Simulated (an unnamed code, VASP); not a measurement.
## CuI (Marshite): VASP beside the unnamed code

Contents of INCAR:

```
PREC     = Accurate       # precision mode
ENCUT    = 520            # plane-wave cutoff, eV
EDIFF    = 1E-6           # SCF threshold, eV
ISMEAR   = 0              # smearing method
SIGMA    = 0.01           # smearing width, eV
LREAL    = False          # projectors in reciprocal space
LASPH    = True           # aspherical terms in the spheres
NELM     = 100            # most SCF steps
ALGO     = Fast           # electronic algorithm
ISIF     = 2              # what is computed and relaxed
LWAVE    = False          # write WAVECAR
LCHARG   = False          # write CHGCAR
GGA      = CA             # functional
NBANDS   = 16             # bands
```

File KPOINTS:

```
Automatic mesh
0
Gamma
  3 3 3
```

File POSCAR:

```
CuI
1.0
    0.0000000000      3.0315000000      3.0315000000
    3.0315000000      0.0000000000      3.0315000000
    3.0315000000      3.0315000000      0.0000000000
Cu I
1 1
Direct
    0.2500000000      0.2500000000      0.2500000000
    0.0000000000      0.0200000000      0.0000000000
```

Input for the unnamed code:

```yaml
crystal:
  lattice:
    - [0.0, 3.0315, 3.0315]
    - [3.0315, 0.0, 3.0315]
    - [3.0315, 3.0315, 0.0]
  atoms:
    - { symbol: Cu, position: [0.25, 0.25, 0.25] }
    - { symbol: I, position: [0.0, 0.02, 0.0] }
accuracy: medium
basis:
  ecutwfc: 530.0
kpoints:
  mp_grid:
    grid: [3, 3, 3]
    shift: [0.0, 0.0, 0.0]
hamiltonian:
  xc: lda
scf:
  n_extra_bands: 2
  convergence:
    dr2_threshold: 1.0e-05
  lower_state_search: light
  occupations:
    method: fixed
output:
  forces: true
```

Alike in both runs: task single point; functional LDA; k mesh 3 × 3 × 3; no spin polarisation.

|  | VASP | unnamed code |
| --- | --- | --- |
| version | VASP 6.6.1 | unnamed code |
| potentials or method | VASP PAW LDA potentials, release 64 (Cu, I) | plane waves, PAW |
| plane-wave cutoff (eV) | 520 | 530 |
| occupations | gaussian, width 0.01 eV | fixed |
| valence electrons in the cell | 18 | 36 |

```csv
,VASP,unnamed code,unnamed code less VASP
gap on the k mesh at the Fermi level (eV),0.98,0.92,-0.056
rms of the force components (eV/Å),0.105,0.103,-0.0016
```

Atom by atom the forces differ by 0.002 eV/Å (rms over components). The two sets of potentials don't hold the same shells in valence. The unnamed code warned: «force_scf_threshold_loose».

Caveats: the k mesh is coarse (spacing up to 0.60 Å⁻¹), so the values aren't converged; spin-orbit coupling is left out, which moves the levels of the heavy elements. LDA gaps usually lie below the measured ones, often by a third to a half.

Time and hardware:

|  | VASP | unnamed code |
| --- | --- | --- |
| wall time | not given | 2.6 s |
| run on | 1 core | 1 thread |
| processor | Intel Xeon Platinum 8559C (Emerald Rapids) | Arm Neoverse V1 |
| launch command | `mpirun -np 1 vasp_std > vasp.out` | not recorded |

Each time is that of a single run on a host shared with other jobs, which can slow it. A time includes anything else that the run computed. The unnamed code was a development build. These times show the scale of the cost.
